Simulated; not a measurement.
# An inverse problem

Cell vectors (Å):

```
0.0000 2.1782 2.1782
2.1782 0.0000 2.1782
2.1782 2.1782 0.0000
```

| atom | a | b | c |
| --- | --- | --- | --- |
| Si | 0.0000 | 0.0000 | 0.0000 |
| X | 0.7500 | 0.7500 | 0.7500 |

All numbers below come from r²SCAN, all-electron LAPW, scalar-relativistic. k mesh 8×8×8, fixed occupations.

Harmonic phonons of a crystal by Kohn-Sham DFT at the given cell, standard atomic masses, acoustic sum rule imposed; negative wavenumbers are unstable modes.

```csv
point,q a (r.l.u.),q b (r.l.u.),q c (r.l.u.),branch,phonon wavenumber (cm⁻¹)
Gamma,0,0,0,4,796.8
L,0.5,0,0,1,271.9
L,0.5,0,0,3,621
L,0.5,0,0,4,767.6
L,0.5,0,0,6,843.2
X,0.5,0.5,0,1,378.1
X,0.5,0.5,0,3,643.1
X,0.5,0.5,0,4,762.3
X,0.5,0.5,0,6,832.7
```

Question: All X atoms are one element. Which one was computed?

Answer: C; the crystal is SiC (F-43m).

Caveats: no LO-TO term at the zone centre.

Cost: the r2SCAN phonon run behind this took 3.3 min of wall time on 2 threads of Arm Neoverse V2, with a peak memory of 0.74 GiB. The host was shared, and the program was a development build.
